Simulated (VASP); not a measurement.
GaPt3, 4 atoms in the cell. Symmetry: Pm-3m, No. 221, cubic system. The conventional cell has a = 3.942 Å, b = 3.942 Å, c = 3.942 Å, α = 90.00°, β = 90.00°, γ = 90.00°. Ga (site symmetry m-3m) is surrounded by 12 Pt at 2.79 Å. Pt (site symmetry 4/mmm) is surrounded by 4 Ga at 2.79 Å and 8 Pt at 2.79 Å. The cell comes from a database or a generator and needn't be the stable form of this composition.

* Program: VASP 6.6.1
* Task: single point
* Functional: PBE
* Potentials or basis: VASP PAW PBE potentials, release 64 (Ga_d, Pt)
* Cutoff: 520 eV
* k mesh: 12 × 12 × 12
* Occupations: gaussian, width 0.1 eV
* Spin: no spin polarisation
* Dipole correction: no
* Further INCAR settings: ALGO = Fast; EDIFF = 1e-06; NBANDS = 30

Potentials or basis: VASP PAW PBE potentials, release 64 (Ga_d, Pt).

Command:

```bash
$ cat potpaw_PBE.64/Ga_d/POTCAR potpaw_PBE.64/Pt/POTCAR > POTCAR
$ mpirun -np 1 vasp_std > vasp.out
```

Hardware: 1 thread of Intel(R) Xeon(R) Platinum 8375C CPU @ 2.90GHz (Ice Lake), with other jobs on the host.

Q: How long does it take, and how much memory?

A: Wall time 110 s on 1 thread of Intel(R) Xeon(R) Platinum 8375C CPU @ 2.90GHz (Ice Lake), on a shared host, peak memory 0.26 GiB. Counts: scf iterations 14, k points 84.
